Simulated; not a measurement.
**Structures of SnBi3: which is lowest?**

Plane-wave DFT with scalar-relativistic PAW potentials, cutoff 500 eV, Γ-centred meshes chosen by cell and gap, Gaussian smearing with energies taken to zero width. Every cell was relaxed (cell and atoms) in a run of its own, within the symmetry of its start. Functional: r2SCAN.

Relaxed structures (starts from databases or built by putting these elements on another compound's sites):
A. Fm-3m, 4 atoms in the computed cell, a = 7.853 Å; sites (symmetry × multiplicity) Sn m-3m × 4, Bi -43m × 8 + m-3m × 4; start: database
B. Pm-3m, 4 atoms in the computed cell, a = 4.968 Å; sites (symmetry × multiplicity) Sn m-3m × 1, Bi 4/mm.m × 3; start: built
C. I4/mmm, 4 atoms in the computed cell, a = 4.664 Å, c = 11.367 Å; sites (symmetry × multiplicity) Sn 4/mmm × 2, Bi -4m2 × 4 + 4/mmm × 2; start: database
D. Pm-3n, 8 atoms in the computed cell, a = 6.287 Å; sites (symmetry × multiplicity) Sn m-3. × 2, Bi -4m.2 × 6; start: built

Task: Rank them by energy. Could pressure change the order?

Result:
| structure | group | E − E(lowest) (meV/atom) | V (Å³/atom) | gap on mesh (eV) |
| --- | --- | --- | --- | --- |
| A | Fm-3m | 0.0 | 30.26 | 0.00 |
| C | I4/mmm | 27.5 | 30.91 | 0.00 |
| B | Pm-3m | 36 | 30.65 | 0.00 |
| D | Pm-3n | 120 | 31.06 | 0.00 |

A is lowest, 28 meV/atom under C. The lowest is also the densest of these, so pressure wouldn't bring one of the others in at first order. Other structures may lie lower than all of these, and vibrations aren't counted.

Spin-orbit coupling is left out, which matters for the bands of heavy elements. For Tl, Pb and Bi spin-orbit coupling shifts energies too.

Time and hardware: 4 timed runs behind this (r2SCAN cell relaxation; inputs of 4 to 8 atoms) took 32 s to 11 min of wall time each, on one thread of various AMD EPYC, Arm Neoverse and Intel Xeon processors. Launch command of the longest: `dft run input.yaml --threads 1 --pin off --max-ram 2560MiB --backend cpu --events-out ev --progress --plain --runs-dir out`. The hosts were shared, so the times are rough. The program was a development build.
